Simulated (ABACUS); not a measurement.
# CdTe (P6_3mc) in ABACUS: reference runs

How does CdTe come out in PBEsol? The cell is run as given.

All numbers are computed with ABACUS 3.10.1; they aren't measurements. Logs are shortened: lines on timing, memory, paths and dates and some standing lists are left out, and cuts for length are marked.

### 1 Starting point

It takes space group P6_3mc (No. 186, hexagonal). The conventional cell has a = 4.633 Å, b = 4.633 Å, c = 7.602 Å, α = 90.00°, β = 90.00°, γ = 120.00°. Around Te (site symmetry 3m) lie 4 Cd at 2.84 to 2.85 Å. Cd (site symmetry 3m) has 4 Te at 2.84 to 2.85 Å as nearest neighbours.

Measurements of this composition are mostly on another form, of space group No. 216.

### 2 Single point, PBEsol

INPUT reads:

```
INPUT_PARAMETERS
suffix              CdTe
calculation         scf
basis_type          pw
pseudo_dir          ./
symmetry            1
dft_functional      pbesol
ecutwfc             103
pseudo_rcut         7
nspin               1
nbands              44
ks_solver           dav
smearing_method     fd
smearing_sigma      0.00367493
scf_thr             1e-08
scf_nmax            100
mixing_type         broyden
mixing_beta         0.7
cal_force           1
cal_stress          1
kpar                4
```

STRU reads:

```
ATOMIC_SPECIES
Te 127.6000 Te.upf
Cd 112.4140 Cd.upf

LATTICE_CONSTANT
1.8897261246

LATTICE_VECTORS
4.6332671542 0.0000000000 0.0000000000
-2.3166335771 4.0125270580 0.0000000000
0.0000000000 0.0000000000 7.6024321800

ATOMIC_POSITIONS
Direct

Te
0.0
2
0.6666666667 0.3333333333 0.8746354400 1 1 1
0.3333333333 0.6666666667 0.3746354400 1 1 1

Cd
0.0
2
0.6666666667 0.3333333333 0.5003645600 1 1 1
0.3333333333 0.6666666667 0.0003645600 1 1 1
```

KPT reads:

```
K_POINTS
0
Gamma
7 7 4 0 0 0
```

Potentials or basis: PseudoDojo NC SR 0.4.1 PBEsol standard, plane waves.

Started as:

```
> OMP_NUM_THREADS=1 mpirun -np 4 abacus > log
```

running log:

```text
ABACUS v3.10.1

               Atomic-orbital Based Ab-initio Computation at UStc

 ------------------------------------------------------------------------------------

 READING GENERAL INFORMATION
                           global_out_dir = OUT.CdTe/
                           global_in_card = INPUT
                               pseudo_dir = ./
                              orbital_dir =
                                    DSIZE = 4
                                    GSIZE = 1

 READING UNITCELL INFORMATION
                                    ntype = 2
                  lattice constant (Bohr) = 1.88973
              lattice constant (Angstrom) = 1

 READING ATOM TYPE 1
                               atom label = Te
                      L=0, number of zeta = 1
                      L=1, number of zeta = 1
                      L=2, number of zeta = 1
             number of atom for this type = 2

 READING ATOM TYPE 2
                               atom label = Cd
                      L=0, number of zeta = 1
                      L=1, number of zeta = 1
                      L=2, number of zeta = 1
             number of atom for this type = 2

                        TOTAL ATOM NUMBER = 4
DIRECT COORDINATES
    atom                   x                   y                   z     mag                  vx                  vy                  vz
taud_Te1            0.6666666667        0.3333333333        0.8746354400  0.0000        0.0000000000        0.0000000000        0.0000000000
taud_Te2            0.3333333333        0.6666666667        0.3746354400  0.0000        0.0000000000        0.0000000000        0.0000000000
taud_Cd1            0.6666666667        0.3333333333        0.5003645600  0.0000        0.0000000000        0.0000000000        0.0000000000
taud_Cd2            0.3333333333        0.6666666667        0.0003645600  0.0000        0.0000000000        0.0000000000        0.0000000000

                          Volume (Bohr^3) = 953.794
                             Volume (A^3) = 141.337

 Lattice vectors: (Cartesian coordinate: in unit of a_0)
             +4.63327                  +0                  +0
             -2.31663            +4.01253                  +0
                   +0                  +0            +7.60243
 Reciprocal vectors: (Cartesian coordinate: in unit of 2 pi/a_0)
             +0.21583            +0.12461                  -0
                   -0            +0.24922                  -0
                   +0                  -0           +0.131537
 The esolver type has been set to : ksdft_pw

                PAO radial cut off (Bohr) = 7

 Read in pseudopotential file is Te.upf
                     pseudopotential type = NC
          exchange-correlation functional = PBESOL
                 nonlocal core correction = 1
                        valence electrons = 16
                                     lmax = 2
                           number of zeta = 3
[... 7 lines left out ...]
                PAO radial cut off (Bohr) = 7

 Read in pseudopotential file is Cd.upf
                     pseudopotential type = NC
          exchange-correlation functional = PBESOL
                 nonlocal core correction = 1
                        valence electrons = 20
                                     lmax = 2
                           number of zeta = 4
                     number of projectors = 6
                           L of projector = 0
                           L of projector = 0
                           L of projector = 1
                           L of projector = 1
                           L of projector = 2
                           L of projector = 2
     initial pseudo atomic orbital number = 38

 SETUP THE ELECTRONS NUMBER
            electron number of element Te = 16
      total electron number of element Te = 32
            electron number of element Cd = 20
      total electron number of element Cd = 40
            AUTOSET number of electrons:  = 72
                           occupied bands = 36
                                   NBANDS = 44
                                   NLOCAL = 36

%%%%%%%%%%%%%%%%%%%%%%%%%%%%%%%%%%%%%%%%%%%%%%%%%%%%%%%%%%%%%%%%%%%%%%%%%%%%%%%%%%%%%%%%%%%%%%%%%%%%%%%%%%
 Warning: the number of valence electrons in pseudopotential > 6 for Te: [Kr] 4d10 5s2 5p4
 Warning: the number of valence electrons in pseudopotential > 12 for Cd: [Kr] 4d10 5s2
 Pseudopotentials with additional electrons can yield (more) accurate outcomes, but may be less efficient.
 If you're confident that your chosen pseudopotential is appropriate, you can safely ignore this warning.
%%%%%%%%%%%%%%%%%%%%%%%%%%%%%%%%%%%%%%%%%%%%%%%%%%%%%%%%%%%%%%%%%%%%%%%%%%%%%%%%%%%%%%%%%%%%%%%%%%%%%%%%%%

 SETUP THE PLANE WAVE BASIS
 energy cutoff for charge/potential (unit:Ry) = 412
            fft grid for charge/potential = [ 60, 60, 96 ]
                        fft grid division = [ 1, 1, 1 ]
        big fft grid for charge/potential = [ 60, 60, 96 ]
                                     nbxx = 345600
                                     nrxx = 345600

 SETUP PLANE WAVES FOR CHARGE/POTENTIAL
                    number of plane waves = 134577
                         number of sticks = 2173

 PARALLEL PW FOR CHARGE/POTENTIAL
     PROC   COLUMNS(POT)             PW
[... 63 lines left out ...]
                                   nkstot = 196
                       right hand lattice = 1
(for reciprocal lattice: )
                             BRAVAIS TYPE = 4
                     BRAVAIS LATTICE NAME = 04. Hexagonal cell
                                    ibrav = 4
                       right hand lattice = 1
(for k-lattice: )
                             BRAVAIS TYPE = 4
                     BRAVAIS LATTICE NAME = 04. Hexagonal cell
                                    ibrav = 4
                       right hand lattice = 1
                        ROTATION MATRICES = 24
                               nkstot_ibz = 24
K-POINTS REDUCTION ACCORDING TO SYMMETRY
     IBZ    DIRECT_X    DIRECT_Y    DIRECT_Z  WEIGHT  ibz2bz
       1  0.00000000  0.00000000  0.00000000  0.0051       0
       2 -0.14285714  0.14285714  0.00000000  0.0306       1
       3 -0.28571429  0.28571429  0.00000000  0.0306       2
       4 -0.42857143  0.42857143  0.00000000  0.0306       3
       5 -0.14285714  0.28571429  0.00000000  0.0306       8
       6 -0.28571429  0.42857143  0.00000000  0.0612       9
[... 16 lines left out ...]
      23  0.42857143  0.42857143  0.50000000  0.0306     108
      24  0.42857143  0.28571429  0.50000000  0.0306     114

                               nkstot now = 24
[... K-POINTS DIRECT COORDINATES: 24 rows ...]

           k-point number in this process = 6
       minimum distributed K point number = 6
[... stars of the k points ...]

[... K-POINTS CARTESIAN COORDINATES: 6 rows ...]

[... K-POINTS DIRECT COORDINATES: 6 rows ...]

 SETUP PLANE WAVES FOR WAVE FUNCTIONS
     energy cutoff for wavefunc (unit:Ry) = 103
              fft grid for wave functions = [ 60, 60, 96 ]
                    number of plane waves = 18655
                         number of sticks = 583

 PARALLEL PW FOR WAVE FUNCTIONS
     PROC   COLUMNS(POT)             PW
        1            583          18655
 --------------- sum -------------------
        1            583          18655

 SETUP NONLOCAL PSEUDOPOTENTIALS IN PLANE WAVE BASIS
 Te non-local projectors:
 projector 1 L=0
 projector 2 L=0
 projector 3 L=1
 projector 4 L=1
 projector 5 L=2
 projector 6 L=2
 Cd non-local projectors:
 projector 1 L=0
 projector 2 L=0
 projector 3 L=1
 projector 4 L=1
 projector 5 L=2
 projector 6 L=2
      TOTAL NUMBER OF NONLOCAL PROJECTORS = 72

 Init Non-Local PseudoPotential table :
 Init Non-Local-Pseudopotential done.

                                     npwx = 16849

 Make real space PAO into reciprocal space.
       max mesh points in Pseudopotential = 701
     dq(describe PAO in reciprocal space) = 0.01
                                    max q = 1222

 number of pseudo atomic orbitals for Te is 3
WARNING: norm of atomic wavefunction # 2 of atomic type Te is 0.999977, renormalized
WARNING: norm of atomic wavefunction # 3 of atomic type Te is 0.99875, renormalized

 number of pseudo atomic orbitals for Cd is 4
WARNING: norm of atomic wavefunction # 3 of atomic type Cd is 0.999996, renormalized
WARNING: norm of atomic wavefunction # 4 of atomic type Cd is 0.997645, renormalized

 -------------------------------------------
[... 6 lines left out ...]

 Notice: Threshold on eigenvalues was too large.
 hsover_error=0.72 > DRHO=0.107945
 Origin diag ethr = 0.01
 New diag ethr = 0.000149923

 Density error is 0.108628692018
                          Error Threshold = 0.000149922917131
----------------------------------------------------------
     Energy           Rydberg                 eV
----------------------------------------------------------
 E_KohnSham     -1119.6278240572     -15233.3180465191
 E_Harris       -1124.2775275170     -15296.5805075824
 E_Fermi        0.5313040989         7.2287631156
----------------------------------------------------------
[... 63 lines left out ...]
 Density error is 9.94344995763e-09
                          Error Threshold = 1.57365471008e-10
----------------------------------------------------------
     Energy           Rydberg                 eV
----------------------------------------------------------
 E_KohnSham     -1119.6590933752     -15233.7434874167
 E_KS(sigma->0) -1119.6590920092     -15233.7434688312
 E_Harris       -1119.6571437410     -15233.7169612830
 E_band         -118.0586255656      -1606.2700057409
 E_one_elec     -743.9125556927      -10121.4495711632
 E_Hartree      384.9445726686       5237.4396024674
 E_xc           -193.6795294492      -2635.1451864675
 E_Ewald        -567.0115781699      -7714.5882950824
 E_entropy(-TS) -0.0000027320        -0.0000371709
 E_descf        0.0000000000         0.0000000000
 E_exx          0.0000000000         0.0000000000
 E_Fermi        0.5376337870         7.3148829405
----------------------------------------------------------

 charge density convergence is achieved
 final etot is -15233.743487 eV
 EFERMI = 7.3148829405 eV

 STATE ENERGY(eV) AND OCCUPATIONS    NSPIN == 1
 1/6 kpoint (Cartesian) = 0.0000 0.0000 0.0000 (16793 pws)
       1       -94.9675      0.0102041
       2       -94.9675      0.0102041
       3       -56.0561      0.0102041
       4       -56.0561      0.0102041
       5       -56.0561      0.0102041
       6       -56.0561      0.0102041
[... 266 lines left out ...]
      43        13.6005    3.10422e-56
      44        13.9694    1.93976e-59

------------------------------------------------------------------------------------------
 TOTAL-FORCE (eV/Angstrom)
------------------------------------------------------------------------------------------
                       Te1         0.0000000000         0.0000000000         0.0046184624
                       Te2         0.0000000000         0.0000000000         0.0046184624
                       Cd1         0.0000000000         0.0000000000        -0.0046184624
                       Cd2         0.0000000000         0.0000000000        -0.0046184624
------------------------------------------------------------------------------------------

----------------------------------------------------------------
 TOTAL-STRESS (KBAR)
----------------------------------------------------------------
       -12.1235045749         0.0000000000         0.0000000000
        -0.0000000000       -12.1235045753        -0.0000000000
         0.0000000000        -0.0000000000       -12.5003666097
----------------------------------------------------------------
 TOTAL-PRESSURE: -12.249125 KBAR

 --------------------------------------------
 !FINAL_ETOT_IS -15233.7434874166719965 eV
 --------------------------------------------
```

Wall time 90 s (4 MPI ranks of Intel Xeon 6975P-C (Granite Rapids), shared host); peak memory 1.6 GiB.

What came out:

| Item | Value |
| --- | --- |
| Free energy | -15233.7435 eV |
| Pressure | -1.2 GPa |
| Largest force | 0.005 eV/Å |
| Band gap on the k mesh | 0.58 eV, direct |

Forces in eV/Å, atoms in the order of the input:
```
Te   0.000  0.000  0.005
Te   0.000  0.000  0.005
Cd   0.000  0.000 -0.005
Cd   0.000  0.000 -0.005
```

Caveat: spin-orbit coupling is left out, which moves the levels of the heavy elements.
